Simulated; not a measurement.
Crystal: TlBr.

```
Tl Br
1.0
     3.98000    0.00000    0.00000
     0.00000    3.98000    0.00000
     0.00000    0.00000    3.98000
Tl Br
1 1
Direct
  0.00000 0.00000 0.00000
  0.50000 0.50000 0.50000
```

* Program: an electronic-structure code
* Task: relaxation of cell and atoms
* Functional: PBEsol0
* Potentials or basis: built-in PAW
* Cutoff: 420 eV (not typed: the program's choice for these potentials)
* k mesh: 4 × 4 × 4
* Occupations: fermi-dirac, width 0.05 eV
* Spin: no spin polarisation

At the start: volume 31.52 Å³/atom.

Task: Where does the relaxation end?

Result: It ends after 4 steps and the volume is 30.50 Å³/atom (-3.3 %); space group Pm-3m (No. 221, to 0.05 Å).

Step by step:
```tsv
step	energy change (eV)	largest force (eV/Å)	volume (Å³)
1	0.0000	0.0000	63.04
2	-0.0046	0.0000	61.84
3	-0.0057	0.0000	60.99
4	-0.0050	0.0000	60.99
```

Final structure:
```
Tl Br
1.0
     3.93639    0.00000    0.00000
     0.00000    3.93639    0.00000
     0.00000    0.00000    3.93639
Tl Br
1 1
Cartesian
  0.0000 0.0000 0.0000
  1.9682 1.9682 1.9682
```

Caveat: the plane-wave basis is chosen anew once the cell has moved, so the energies of steps on either side of that aren't comparable; the PAW data sets come from PBE, with cores solved anew for the run's functional, which leaves a small shift of forces and pressure.

Time and hardware: the PBEsol0 cell relaxation behind this (2 atoms in its input) took 93 s of wall time on 2 threads of Intel Xeon at 2.5 GHz (Skylake/Cascade Lake), with a peak memory of 0.9 GiB. Command: `dft run input.yaml --threads 2 --pin off --max-ram 5632MiB --backend cpu --events-out ev --progress --plain --runs-dir out`. The host was shared, so the time is rough. The program was a development build.
